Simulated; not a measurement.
Crystal: CsTiS2.

```
CELL_PARAMETERS angstrom
1.86508 1.07680 7.96478
-1.86508 1.07680 7.96478
0.00000 -2.15360 7.96478
ATOMIC_POSITIONS crystal
Cs 0.83316 0.83316 0.83316
Ti 0.00248 0.00248 0.00248
S 0.39182 0.39182 0.39182
S 0.61254 0.61254 0.61254
```

The cell comes from a database or a generator and needn't be the stable form of this composition.

Base run:

- Program: an electronic-structure code
- Functional: PBE
- Potentials or basis: built-in PAW
- Cutoff: 420 eV
- Density cutoff: 1680 eV
- k mesh: 8 × 8 × 8
- Occupations: fermi-dirac, width 0.05 eV
- Spin: no spin polarisation
- Hubbard terms: Ti d U = 1 eV

Its results: band gap on the k mesh none (metal or under the smearing width); pressure -0.6 GPa; largest force 0.087 eV/Å.

Task: The run is repeated on the same cell with these changes: hubbard terms from Ti d U = 1 eV to Ti d U = 3 eV. What comes out?

Result: Band gap on the k mesh none (metal or under the smearing width); pressure 0.2 GPa; largest force 0.106 eV/Å.

Caveats: U without spin polarisation on a metal has little footing; the density of states is complete only up to the lowest level of the last band computed.

Not every run made on this cell is shown here.

Cost: of two timed runs behind this (inputs of 4 atoms), the shorter took 18 s of wall time and the longer 20 s, on 2 threads of Intel Xeon Platinum 8488C (Sapphire Rapids). The hosts were shared, so the times are rough. The program was a development build.
